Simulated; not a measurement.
Crystal: MnPd.

```
Pd Mn
1.0
     2.87700    0.00000    0.00000
     0.00000    2.87700    0.00000
     0.00000    0.00000    3.58500
Pd Mn
1 1
Cartesian
  1.4385 1.4385 1.7925
  0.0000 0.0000 0.0000
```

Base run:

- Program: an electronic-structure code
- Functional: revPBE
- Potentials or basis: built-in PAW
- Cutoff: 420 eV (not typed: the program's choice for these potentials)
- k mesh: 9 × 9 × 8
- Occupations: fermi-dirac, width 0.05 eV
- Spin: collinear spin, ferromagnetic start
- Starting moments: [0.0, 4.0] μB

Its results: band gap on the k mesh none (metal or under the smearing width); pressure 6.4 GPa; net moment 4.39 μB per cell; site moments Pd +0.35; Mn +3.93 μB.

Question: The run is repeated on the same cell with these changes: functional from revPBE to r2SCAN; cutoff from 420 eV (not typed: the program's choice for these potentials) to 500 eV (not typed: the program's choice for these potentials). What comes out?

Answer: Band gap on the k mesh none (metal or under the smearing width); pressure 1.8 GPa; net moment 4.49 μB per cell; site moments Pd +0.32; Mn +4.13 μB.

Caveats: the PAW data sets come from PBE, with cores solved anew for the run's functional, which leaves a small shift of forces and pressure; the magnetic or orbital state may not be the lowest (some runs).

Wall time of the runs with 2 atoms in the input: revPBE band structure, 3.5 s; r2SCAN band structure, 7.6 s. They ran on 2 threads of Intel Xeon 6975P-C (Granite Rapids). Each time covers all that its run computed. The hosts were shared, so the times are rough. The program was a development build.
